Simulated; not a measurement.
# SCF settings study, Ni

Ni is taken as a measured crystal structure (space group Fm-3m), 1 atom in the cell. Source: COD entry 9012996; it may be a high-temperature, high-pressure or metastable form.

```
CELL_PARAMETERS angstrom
0.00000 1.76915 1.76915
1.76915 0.00000 1.76915
1.76915 1.76915 0.00000
ATOMIC_POSITIONS crystal
Ni 0.00000 0.00000 0.00000
```

Numbers behind element symbols give the atom's place in this list.

Method: development build ahead of 0.2.0, DFT, r2SCAN, PAW, plane waves, scalar-relativistic.

```
Plane-wave cutoff : 500 eV
k-point mesh      : 12×12×12 (Γ-centred)
Occupations       : Fermi–Dirac smearing, 0.1 eV
Spin              : collinear, starting moments Ni1 2.00 μB
```

Site moments are integrals over atomic spheres and don't add up to the total.

The starting density is a sum of atomic densities. β is the mixing step of the charge; the magnetisation has a step of its own, which the program sets unless it is named.

r2SCAN tends to overstate moments and magnetic energies in itinerant metals. With one magnetic atom in the cell its copies can only be parallel; orders in a larger cell may lie lower. Only one magnetic start was run, with no search, so the state need not be the lowest.

Launched as:
```sh
dft run input.yaml --threads 2 --pin off --max-ram 5120MiB --backend cpu --events-out ev --progress --plain --runs-dir out
```

Machine: 2 threads of Arm Neoverse V1 (shared host).

One run per row. The search for lower states is off throughout, and rows that name a mixer don't switch to direct minimisation unless they say so. “A, then B” is a new run with the settings A changed by B. Counts include iterations that the program adds to test a close or to solve more bands, and some failed runs stop two short of their limit.

| settings | iteration limit | outcome | wall time (s) | result against the default run |
| --- | --- | --- | --- | --- |
| default SCF settings | default | converged in 15 iterations | 3.2 | reference |
| MSR1 mixing, preconditioner LDOS | 70 | converged in 10 iterations | 2.8 | the same free energy |
| fixed occupations | 70 | input refused | 0.12 | inconsistent input (scf.occupations.method, magnetization): a σ = 0 step fill (method: fixed, or a smearing width below the step floor) with no hard lock on the total moment puts the same N_el/2 bands in each spin channel, [...] |
| fixed occupations, then Fermi–Dirac smearing of 0.1 eV | 70 | converged in 15 iterations | 3.2 | the same free energy |
| Broyden, β 0.7, history 16, no preconditioner | 70 | converged in 15 iterations | 3.5 | the same free energy |
| k-point mesh 6x6x6 | 70 | converged in 14 iterations | 1.4 | free energy shifted by -11.2 meV/atom, pressure -11.3 GPa against -9.8, moments Ni1 0.71 μB against Ni1 0.82 |
| Fermi–Dirac width 0.01 eV, no switch to direct minimisation | 70 | converged in 12 iterations | 2.9 | free energy shifted by +17.2 meV/atom, zero-width estimate shifted by -2.4 meV/atom, pressure -10.1 GPa against -9.8 |
| iteration limit 15 | 15 | converged in 15 iterations | 3.2 | the same free energy |
| one k-point (Gamma), no switch to direct minimisation | 70 | converged in 10 iterations | 0.74 | free energy shifted by -12324 meV/atom, pressure -61.6 GPa against -9.8, moments Ni1 1.98 μB against Ni1 0.82 |
| linear mixing, β 1.0, Kerker | 70 | not converged after 70 iterations | 26 | cycles |
| linear mixing, β 1.0, Kerker, then mixing history raised to 8 | 70 | converged in 17 iterations | 4.1 | the same free energy |
| linear mixing, β 1.0, Kerker, then preconditioner removed | 70 | not converged after 70 iterations | 34 | cycles |
| linear mixing, β 1.0, Kerker, then β lowered to 0.25 | 70 | converged in 43 iterations | 6 | the same free energy |
| linear mixing, β 1.0, Kerker, then a switch to direct minimisation allowed after 20 iterations, with a limit of 70 | 70 | converged in 30 iterations | 24 | the same free energy |
| Broyden, β 0.4, magnetisation mixing 1.6 | 70 | converged in 12 iterations | 2.8 | the same free energy |
| cutoff 350 eV | 70 | converged in 15 iterations | 2.4 | free energy shifted by +17.6 meV/atom, pressure -9.7 GPa against -9.8 |

With the default settings (Broyden mixing, preconditioner none) the run converges, spin-polarised, site moments Ni1 0.82 μB, total 0.75 μB per cell, no gap on the k-mesh. At the default threshold and band count the same state takes 10 iterations at best (“MSR1 mixing, preconditioner LDOS”) and 43 at worst (“linear mixing, β 1.0, Kerker, then β lowered to 0.25”). 3 of 16 runs gave no result.
